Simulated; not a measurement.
Computed with an electronic-structure code, DFT PBE, scalar-relativistic, plane waves, PAW. Settings: cutoff 420 eV, Γ-centred meshes spaced at most about 0.3 Å⁻¹, and about 0.25 Å⁻¹ or finer for metals (2π included), Gaussian smearing. No spin polarisation.

Each guess is relaxed in cell and atoms at zero pressure, on a coarse mesh first where it starts far from rest and then on a converged one. The steps can't lower the symmetry of the start, but it can rise. Energies are static (0 K, no zero-point motion).

This guess for K3As isn't its lowest structure:

```cif
data_structure
_symmetry_space_group_name_H-M 'Fm-3m'
_symmetry_Int_Tables_number 225
_cell_length_a 10.6743
_cell_length_b 10.6743
_cell_length_c 10.6743
_cell_angle_alpha 90.000
_cell_angle_beta 90.000
_cell_angle_gamma 90.000
_cell_volume 1216.24
loop_
_atom_site_label
_atom_site_type_symbol
_atom_site_symmetry_multiplicity
_atom_site_Wyckoff_symbol
_atom_site_fract_x
_atom_site_fract_y
_atom_site_fract_z
_atom_site_occupancy
K1 K 24 e 0.27600 0.00000 0.00000 1
As1 As 4 a 0.00000 0.00000 0.00000 1
As2 As 4 b 0.50000 0.00000 0.00000 1
```

Problem. Where does the relaxation end?

Solution. Fm-3m at 38.0 Å³/atom → Pm-3m (anti-ReO3 type) at 69.3 Å³/atom. Conventional cell: a = 6.521 Å. Around K lie 2 As at 3.26 Å; As has 6 K at 3.26 Å.

```cif
data_structure
_symmetry_space_group_name_H-M 'Pm-3m'
_symmetry_Int_Tables_number 221
_cell_length_a 6.5209
_cell_length_b 6.5209
_cell_length_c 6.5209
_cell_angle_alpha 90.000
_cell_angle_beta 90.000
_cell_angle_gamma 90.000
_cell_volume 277.28
loop_
_atom_site_label
_atom_site_type_symbol
_atom_site_symmetry_multiplicity
_atom_site_Wyckoff_symbol
_atom_site_fract_x
_atom_site_fract_y
_atom_site_fract_z
_atom_site_occupancy
K1 K 3 d 0.50000 0.00000 0.00000 1
As1 As 1 a 0.00000 0.00000 0.00000 1
```

Problem. Compare it with the lowest K3As structure at this level.

Solution. It lies 104 meV/atom above the lowest of the 4 forms computed, a structure that the Crystallography Open Database (COD) lists, of the Na3As type. Space group P6_3/mmc (No. 194), hexagonal, a = 5.855 Å, c = 10.385 Å. K on a site of symmetry 3m is surrounded by 1 As at 3.41 Å, 7 K at 3.56–3.82 Å and 3 As at 3.82 Å; around K on a site of symmetry -6m2 lie 3 As at 3.38 Å and 6 K at 3.82 Å; As has 5 K at 3.38–3.41 Å and 6 K at 3.82 Å. That form has 38.5 Å³/atom and a gap of 0.10 eV on its mesh; the guess's end has none. Counting K atoms around As (those within 1.25 times the shortest such distance or 1.15 times the sum of covalent radii; a plus sign parts nearer from farther groups), the guess's end has As 6 and the lowest form has As 5+6. Shaken at random and relaxed again, the guess's end came back.

Kohn–Sham gaps at this level usually fall short of measured ones. The zero gap of Pm-3m may come from the functional, which often closes small gaps. Some candidate types were left out of the draw beforehand, so a known form may be missing.
